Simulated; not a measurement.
The system is Cu3AsSe4.

```xyz
8
Lattice="-2.7797 2.7797 5.5251 2.7797 -2.7797 5.5251 2.7797 2.7797 -5.5251" Properties=species:S:1:pos:R:3 pbc="T T T"
Se    1.3690    1.3690    4.1013
Se    1.3690   -1.3690    6.9488
Se    1.4108    1.4108   -1.4238
Se   -1.3690    1.3690    6.9488
As    0.0000    0.0000    0.0000
Cu    0.0000    0.0000    5.5251
Cu    0.0000    2.7797    2.7625
Cu    2.7797    0.0000    2.7625
```

The cell comes from a database or a generator and needn't be the stable form of this composition.

Base run:

```yaml
Program: an electronic-structure code
Functional: PBEsol
Potentials_or_basis: built-in PAW
Cutoff: "420 eV (not typed: the program's choice for these potentials)"
k_mesh: 7 × 7 × 7
Occupations: fermi-dirac, width 0.05 eV
Spin: no spin polarisation
Hubbard_terms: Cu d U = 8 eV
```

Its results: band gap on the k mesh none (metal or under the smearing width); pressure -0.6 GPa; largest force 0.488 eV/Å.

Task: The run is repeated on the same cell with these changes: hubbard terms from Cu d U = 8 eV to none; hubbard projectors from ortho-atomic (the default) to none. What comes out?

Result: Band gap on the k mesh none (metal or under the smearing width); pressure -1.1 GPa; largest force 0.242 eV/Å.

Caveats: the run has no spin polarisation; the PAW data sets come from PBE, with cores solved anew for the run's functional, which leaves a small shift of forces and pressure; the density of states is complete only up to the lowest level of the last band computed; U without spin polarisation on a metal has little footing (some runs).

Cost: of two timed runs behind this (inputs of 8 atoms), the shorter needed 69 s of wall time and the longer 73 s, on 4 threads of Arm Neoverse V2. Launch command: `dft run input.yaml --threads 4 --pin off --max-ram 11264MiB --backend cpu --events-out ev --progress --plain --runs-dir out`. The hosts were shared, so the times are rough. The program was a development build.
